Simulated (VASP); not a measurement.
A calculation with VASP 6.6.1 of PrBi2BrO4 (native input, structure from a POSCAR):

INCAR

```
ALGO = Normal ; EDIFF = 1E-6
ENCUT = 600 ; GGA = PE
ISIF = 2 ; ISMEAR = 0
ISPIN = 2 ; LASPH = T
LCHARG = T ; LELF = T
LMAXMIX = 6 ; LORBIT = 11
LREAL = F ; LVHAR = T
LWAVE = F ; MAGMOM = 0 0 2 0 0 0 0 0
NELM = 150 ; PREC = Accurate
SIGMA = 0.05
```

File KPOINTS:

```
k-points
0
Gamma
  7 7 3
```

File POSCAR:

```
PrBi2BrO4
1.0
    3.9375000000      0.0000000000      0.0000000000
    0.0000000000      3.9375000000      0.0000000000
    0.0000000000      0.0000000000      9.2310000000
Bi Pr Br O
2 1 1 4
Cartesian
    1.9687500000      1.9687500000      2.5532946000
    1.9687500000      1.9687500000      6.6777054000
    0.0000000000      0.0000000000      0.0000000000
    0.0000000000      0.0000000000      4.6155000000
    0.0000000000      1.9687500000      1.4769600000
    1.9687500000      0.0000000000      1.4769600000
    0.0000000000      1.9687500000      7.7540400000
    1.9687500000      0.0000000000      7.7540400000
```

Potentials or basis: VASP PAW PBE potentials, release 64 (Bi_d, Pr_3, Br, O), 4f in core.

Run with:

```bash
$ cat potpaw_PBE.64/Bi_d/POTCAR potpaw_PBE.64/Pr_3/POTCAR potpaw_PBE.64/Br/POTCAR potpaw_PBE.64/O/POTCAR > POTCAR
$ mpirun -np 1 vasp_std > vasp.out
```

Q: Write the same calculation in another form: ASE script, structure from a P1 CIF.

A: As run:

File run.py:

```python
from ase.calculators.vasp import Vasp
from ase.dft.bandgap import bandgap
from ase.io import read

atoms = read('PrBi2BrO4.cif')
atoms.set_initial_magnetic_moments([0.0, 0.0, 2.0, 0.0, 0.0, 0.0, 0.0, 0.0])
calc = Vasp(
    directory='calc',
    xc='pbe',
    pp='PBE',
    setups={'base': 'minimal', 'Bi': '_d', 'Pr': '_3'},
    prec='Accurate',
    encut=600,
    ediff=1e-06,
    ismear=0,
    sigma=0.05,
    lreal=False,
    lasph=True,
    nelm=100,
    algo='Normal',
    isif=2,
    lwave=False,
    lcharg=True,
    ispin=2,
    lorbit=11,
    lmaxmix=6,
    lelf=True,
    lvhar=True,
    kpts=[7, 7, 3],
    gamma=True,
)
atoms.calc = calc

print('energy (eV):', atoms.get_potential_energy())
print('free energy (eV):', atoms.get_potential_energy(force_consistent=True))
print('forces (eV/A):')
print(atoms.get_forces())
print('stress (eV/A^3, Voigt):', atoms.get_stress())
print('Fermi level (eV):', calc.get_fermi_level())
print('moment (muB):', atoms.get_magnetic_moment())
print('site moments (muB):', atoms.get_magnetic_moments())
gap, top, bottom = bandgap(calc)
print('band gap (eV):', gap, 'from (spin, k, band)', top, 'to', bottom)
```

The input PrBi2BrO4.cif:

```cif
data_PrBi2BrO4
_cell_length_a 3.93750000
_cell_length_b 3.93750000
_cell_length_c 9.23100000
_cell_angle_alpha 90.00000000
_cell_angle_beta 90.00000000
_cell_angle_gamma 90.00000000
_space_group_name_H-M_alt 'P1'
_space_group_name_Hall 'P 1'
_space_group_IT_number 1
loop_
_space_group_symop_operation_xyz
'x,y,z'
loop_
_atom_site_label
_atom_site_type_symbol
_atom_site_symmetry_multiplicity
_atom_site_Wyckoff_symbol
_atom_site_fract_x
_atom_site_fract_y
_atom_site_fract_z
_atom_site_occupancy
Bi1 Bi 1 a 0.5000000000 0.5000000000 0.2766000000 1
Bi2 Bi 1 a 0.5000000000 0.5000000000 0.7234000000 1
Pr1 Pr 1 a 0.0000000000 0.0000000000 0.0000000000 1
Br1 Br 1 a 0.0000000000 0.0000000000 0.5000000000 1
O1 O 1 a 0.0000000000 0.5000000000 0.1600000000 1
O2 O 1 a 0.5000000000 0.0000000000 0.1600000000 1
O3 O 1 a 0.0000000000 0.5000000000 0.8400000000 1
O4 O 1 a 0.5000000000 0.0000000000 0.8400000000 1
```

Potentials or basis: VASP PAW PBE potentials, release 64 (Bi_d, Pr_3, Br, O), 4f in core.

Launch:

```bash
$ python run.py
```

Both were run:

|  | native input, structure from a POSCAR | ASE script, structure from a P1 CIF |
| --- | --- | --- |
| Pressure | 4.5 GPa | 4.5 GPa |
| Largest force | 0.380 eV/Å | 0.380 eV/Å |
| Band gap on the k mesh | 1.24 eV, indirect (least direct gap 1.67 eV) | 1.24 eV, indirect (least direct gap 1.67 eV) |
| Net moment | 0.00 μB per cell | 0.00 μB per cell |
| Valence electrons inside the program's atomic spheres | Bi 12.57; Pr 8.64; Br 4.87; O 5.02 | Bi 12.57; Pr 8.64; Br 4.87; O 5.02 |

Keys that steer only the numerical path or the files written may differ.

Caveat: the magnetic or orbital state may not be the lowest; spin-orbit coupling is left out, which as a rule narrows the gap of such compounds by several tenths of an eV; an odd mesh through Γ misses points on the zone boundary, where band edges often lie; the 4f electrons are frozen in the core as for a trivalent ion, so they carry no moment and show no levels.

Timing: two timed runs behind this (PBE single point; inputs of 8 atoms) took 4.5 min of wall time each, on one MPI rank of Intel Xeon Platinum 8488C (Sapphire Rapids). The hosts were shared with other jobs, which can slow a run.
